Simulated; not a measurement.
## Trial inputs on SrCr₂As₂

The reference input for the program (plane-wave DFT with PAW):

```yaml
crystal:
  lattice:
    - [-2.052132, 2.052132, 6.130737]
    - [2.052132, -2.052132, 6.130737]
    - [2.052132, 2.052132, -6.130737]
  atoms:
    - { symbol: Sr, position: [0.0, 0.0, 0.0] }
    - { symbol: Cr, position: [0.75, 0.25, 0.5], spin: 3.0 }
    - { symbol: Cr, position: [0.25, 0.75, 0.5], spin: 3.0 }
    - { symbol: As, position: [0.358447, 0.358447, 0.0] }
    - { symbol: As, position: [0.641553, 0.641553, 0.0] }
basis:
  ecutwfc: 420
kpoints:
  mp_grid: { grid: [6, 6, 6] }
hamiltonian:
  xc: pbe
scf:
  occupations: { method: gaussian, width: 0.1 }
  lower_state_search: "off"
output:
  forces: true
  stress: true
  eigenvalues: true
  populations: true
magnetization:
  spin_polarized: true
```

Command:

```bash
dft run input.yaml --threads 1 --pin off --max-ram 1331MiB --backend cpu --events-out ev --progress --plain --runs-dir out
```

The run converges in 13 SCF iterations on 30 irreducible k-points: pressure -0.42 GPa, largest force 0.076 eV/Å, no gap, cell moment 4.79 μB.

Settings here are deliberately varied, not converged. Each trial's input is given as a difference from the reference's; energies are extrapolated to zero smearing where there is one, and pressure is positive in compression.

Trial 1:

```diff
 crystal:
   atoms:
-    - { symbol: Cr, position: [0.75, 0.25, 0.5], spin: 3.0 }
-    - { symbol: Cr, position: [0.25, 0.75, 0.5], spin: 3.0 }
+    - { symbol: Cr, position: [0.75, 0.25, 0.5], spin: 2.39 }
+    - { symbol: Cr, position: [0.25, 0.75, 0.5], spin: 2.39 }
 kpoints:
-  mp_grid: { grid: [6, 6, 6] }
+  mp_grid: { kspacing: 0.74 }
```

The run converges in 17 SCF iterations on 6 irreducible k-points: energy 10.6 meV per atom above the reference, pressure -0.29 GPa, largest force 0.136 eV/Å, no gap, cell moment 4.92 μB.

Trial 2:

```diff
 crystal:
   atoms:
-    - { symbol: Cr, position: [0.75, 0.25, 0.5], spin: 3.0 }
-    - { symbol: Cr, position: [0.25, 0.75, 0.5], spin: 3.0 }
+    - { symbol: Cr, position: [0.75, 0.25, 0.5], spin: 2.39 }
+    - { symbol: Cr, position: [0.25, 0.75, 0.5], spin: 2.39 }
 kpoints:
-  mp_grid: { grid: [6, 6, 6] }
+  mp_grid: { kspacing: 1.1 }
```

The run converges in 13 SCF iterations on 4 irreducible k-points: energy 34.6 meV per atom above the reference, pressure 0.12 GPa, largest force 0.234 eV/Å, no gap, cell moment 5.15 μB.

Trial 3:

```diff
 crystal:
   atoms:
-    - { symbol: Cr, position: [0.75, 0.25, 0.5], spin: 3.0 }
-    - { symbol: Cr, position: [0.25, 0.75, 0.5], spin: 3.0 }
+    - { symbol: Cr, position: [0.75, 0.25, 0.5], spin: 2.39 }
+    - { symbol: Cr, position: [0.25, 0.75, 0.5], spin: 2.39 }
 kpoints:
-  mp_grid: { grid: [6, 6, 6] }
+  mp_grid: { grid: [4, 1, 2] }
```

The run converges in 14 SCF iterations on 6 irreducible k-points: energy 1.44 meV per atom above the reference, pressure -0.31 GPa, largest force 0.185 eV/Å, no gap, cell moment 5.02 μB. It warns that the mesh lowers the symmetry.

Trial 4:

```diff
 crystal:
   atoms:
-    - { symbol: Cr, position: [0.75, 0.25, 0.5], spin: 3.0 }
-    - { symbol: Cr, position: [0.25, 0.75, 0.5], spin: 3.0 }
+    - { symbol: Cr, position: [0.75, 0.25, 0.5], spin: 2.39 }
+    - { symbol: Cr, position: [0.25, 0.75, 0.5], spin: 2.39 }
 kpoints:
-  mp_grid: { grid: [6, 6, 6] }
+  mp_grid: { grid: [1, 1, 1] }
 scf:
-  occupations: { method: gaussian, width: 0.1 }
+  occupations: { method: gaussian, width: 0.31 }
+  convergence: { dr2_threshold: "1e-12 eV" }
```

The run converges in 23 SCF iterations on 1 irreducible k-point: energy 630 meV per atom above the reference, pressure -1.80 GPa, largest force 1.761 eV/Å, cell moment 5.74 μB.

Time and hardware: 5 timed runs behind this (PBE single point; inputs of 5 atoms) took 5.3 to 44 s of wall time each (median 10 s), on one thread (processor not recorded). The program was a development build.
